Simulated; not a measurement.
Crystal: YHg.

```
Hg Y
1.0
     3.68000    0.00000    0.00000
     0.00000    3.68000    0.00000
     0.00000    0.00000    3.68000
Hg Y
1 1
Direct
  0.00000 0.00000 0.00000
  0.50000 0.50000 0.50000
```

* Program: an electronic-structure code
* Task: relaxation of cell and atoms
* Functional: PBE
* Potentials or basis: built-in PAW
* Cutoff: 420 eV (not typed: the program's choice for these potentials)
* k mesh: 7 × 7 × 7
* Occupations: fermi-dirac, width 0.05 eV
* Spin: no spin polarisation

At the start: volume 24.92 Å³/atom.

Problem. How do energy, volume and symmetry change on relaxing?

Solution. It ends after 5 steps and the volume is 25.87 Å³/atom (+3.8 %); space group Pm-3m (No. 221, to 0.05 Å).

Step by step:
| step | energy change (eV) | largest force (eV/Å) | volume (Å³) |
| --- | --- | --- | --- |
| 1 | 0.0000 | 0.0000 | 49.84 |
| 2 | -0.0092 | 0.0000 | 52.98 |
| 3 | -0.0151 | 0.0000 | 51.83 |
| 4 | -0.0152 | 0.0000 | 51.75 |
| 5 | -0.0155 | 0.0000 | 51.75 |

Final structure:
```yaml
crystal:
  lattice:
    - [3.72646, 0.00000, 0.00000]
    - [0.00000, 3.72646, 0.00000]
    - [0.00000, 0.00000, 3.72646]
  atoms:
    - { symbol: Hg, position: [0.00000, 0.00000, 0.00000] }
    - { symbol: Y, position: [0.50000, 0.50000, 0.50000] }
```

Caveat: the plane-wave basis is chosen anew once the cell has moved, so the energies of steps on either side of that aren't comparable.

Cost: the PBE cell relaxation behind this (2 atoms in its input) took 4 s of wall time on 2 threads of Arm Neoverse V1, with a peak memory of 0.32 GiB. The command was `dft run input.yaml --threads 2 --pin off --max-ram 5632MiB --backend cpu --events-out ev --progress --plain --runs-dir out`. The host was shared with other jobs. The program was a development build.
